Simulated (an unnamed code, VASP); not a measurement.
# Two plane-wave programs on BiSe

```xyz
2
Lattice="0.0000 2.9950 2.9950 2.9950 0.0000 2.9950 2.9950 2.9950 0.0000" Properties=species:S:1:pos:R:3 pbc="T T T"
Bi    0.0000    0.0000    0.0000
Se    2.9950    2.9950    2.9950
```

Alike in both runs: task electric field gradients; functional LDA; k mesh 8 × 8 × 8; occupations fermi-dirac, width 0.01 eV; no spin polarisation.

|  | VASP | unnamed code |
| --- | --- | --- |
| version | VASP 6.6.1 | unnamed code |
| potentials or method | VASP PAW LDA potentials, release 64 (Bi_d, Se) | PAW with the unnamed code's default frozen-core files, scalar-relativistic |
| plane-wave cutoff (eV) | 520 | 420 |
| valence electrons in the cell | 21 | 31 |

```csv
,VASP,unnamed code,unnamed code less VASP
pressure (GPa),1.3,1.1,-0.17
Vzz of the field gradient on the site that differs most (V/Å²),0.0,0.0,0.00
```

The two sets of potentials don't hold the same shells in valence. The unnamed code warned: «gradients_without_spin_orbit».

Run times:

- unnamed code: 6.7 s of wall time on 1 thread (processor not recorded), started by `dft run input.yaml --threads 1 --pin off --max-ram 2048MiB --backend cpu --events-out ev --progress --plain --runs-dir out`.

Each run was timed once on a shared host, so it is rough. A run may also have computed things that aren't shown. The unnamed code was a development build.
